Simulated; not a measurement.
# Convergence of Fe$_{3}$Co with the smearing width on a coarse mesh

Level of theory: DFT PBE, scalar-relativistic, plane waves, PAW.

```cif
data_structure
_symmetry_space_group_name_H-M 'P 1'
_symmetry_Int_Tables_number 1
_cell_length_a 4.0236
_cell_length_b 4.0236
_cell_length_c 2.8277
_cell_angle_alpha 90.000
_cell_angle_beta 90.000
_cell_angle_gamma 90.000
_cell_volume 45.78
loop_
_atom_site_label
_atom_site_type_symbol
_atom_site_fract_x
_atom_site_fract_y
_atom_site_fract_z
_atom_site_occupancy
Fe1 Fe 0.50000 0.50000 0.00000 1
Fe2 Fe 0.50000 0.00000 0.50000 1
Fe3 Fe 0.00000 0.50000 0.50000 1
Co1 Co 0.00000 0.00000 0.00000 1
```

The plane-wave cutoff is 420 eV, the Γ-centred k-mesh is 5×5×7 and the list of starting moments (μB, in atom order) is 2.61 2.89 2.89 2. The check for lower electronic states after the SCF is on.

The atoms are held and the smearing width on a coarse mesh is swept. Energies are extrapolated to zero smearing and count from the reference run, 10×10×14 Γ-centred mesh, Gaussian smearing 0.1 eV. The cell isn't necessarily relaxed at this level. Pressure is positive in compression.

```tsv
rule, width (eV)	ΔE (meV/atom)	ΔF, free energy (meV/atom)	P (GPa)	cell moment (μB)
Gaussian 0.01	-4.93	-3.47	1.16	9.16
Gaussian 0.05	-4.92	-3.59	1.14	9.16
Gaussian 0.1	?	?	?	?
Gaussian 0.2	-3.98	-7.28	1.40	9.20
Gaussian 0.4	0.14	-24.7	0.99	9.07
```

(1) Fill in the withheld rows.

Moments started parallel; other magnetic orders weren't tried and can lie lower.

Answers

(1) The withheld rows:

| rule, width (eV) | ΔE (meV/atom) | ΔF, free energy (meV/atom) | P (GPa) | cell moment (μB) |
| --- | --- | --- | --- | --- |
| Gaussian 0.1 | -4.72 | -4.12 | 1.27 | 9.18 |

Cost: 5 runs of about 0.85 core-minutes in all, on AMD EPYC 7R43 (Zen 3) (shared hosts).